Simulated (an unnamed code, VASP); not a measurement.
HgS: VASP beside the unnamed code

Contents of INCAR:

```
ALGO = Normal
EDIFF = 1E-8
ENCUT = 520
GGA = PE
ISIF = 2
ISMEAR = -1
LASPH = True
LCHARG = False
LEFG = True
LREAL = False
LWAVE = False
NBANDS = 16
NELM = 80
PREC = Accurate
SIGMA = 0.01
```

The input KPOINTS:

```
k-points
0
Gamma
  8 8 8
```

The input POSCAR:

```
HgS
1.0
    0.0000000000      2.9893981070      2.8118400000
    2.9893981070      0.0000000000      2.8118400000
    2.9893981070      2.9893981070      0.0000000000
Hg S
1 1
Direct
    0.0000000000      0.0000000000      0.0000000000
    0.7500000000      0.7500000000      0.7500000000
```

Input for the unnamed code:

```yaml
crystal:
  lattice:
    - [0.0, 2.989398107, 2.81184]
    - [2.989398107, 0.0, 2.81184]
    - [2.989398107, 2.989398107, 0.0]
  atoms:
    - { symbol: Hg, position: [0.0, 0.0, 0.0] }
    - { symbol: S, position: [0.75, 0.75, 0.75] }
kpoints:
  mp_grid: { grid: [8, 8, 8] }
scf:
  occupations: { method: fermi_dirac, width: 0.01 }
hamiltonian:
  xc: pbe
  pseudopotentials: { kind: paw }
output:
  forces: true
  stress: true
  eigenvalues: true
  efg: { contact_densities: true }
```

Change from the starting cell: z stretched by -4 % at fixed volume, PAW files.

Alike in both runs: task electric field gradients; functional PBE; k mesh 8 × 8 × 8; occupations fermi-dirac, width 0.01 eV; no spin polarisation.

```csv
,VASP,unnamed code
version,VASP 6.6.1,unnamed code
potentials or method,"VASP PAW PBE potentials, release 64 (Hg, S)","PAW with the unnamed code's default frozen-core files, scalar-relativistic"
plane-wave cutoff (eV),520,420
valence electrons in the cell,18,26
```

VASP gave:

```
pressure (GPa)                                                 : 4.2
largest component of the traceless stress (GPa)                : 0.40
Vzz of the field gradient on the site that differs most (V/Å²) : 44.5
```

Question: Estimate the unnamed code's values.

Answer: Pressure (GPa): 3.9; largest component of the traceless stress (GPa): 0.42; Vzz of the field gradient on the site that differs most (V/Å²): 39.6.

The functional is the same, so the differences come from potentials, cutoffs and numerics. The two sets of potentials don't hold the same shells in valence. The unnamed code warned: «gradients_without_spin_orbit».

Caveats: spin-orbit coupling is left out, which moves the levels of the heavy elements.
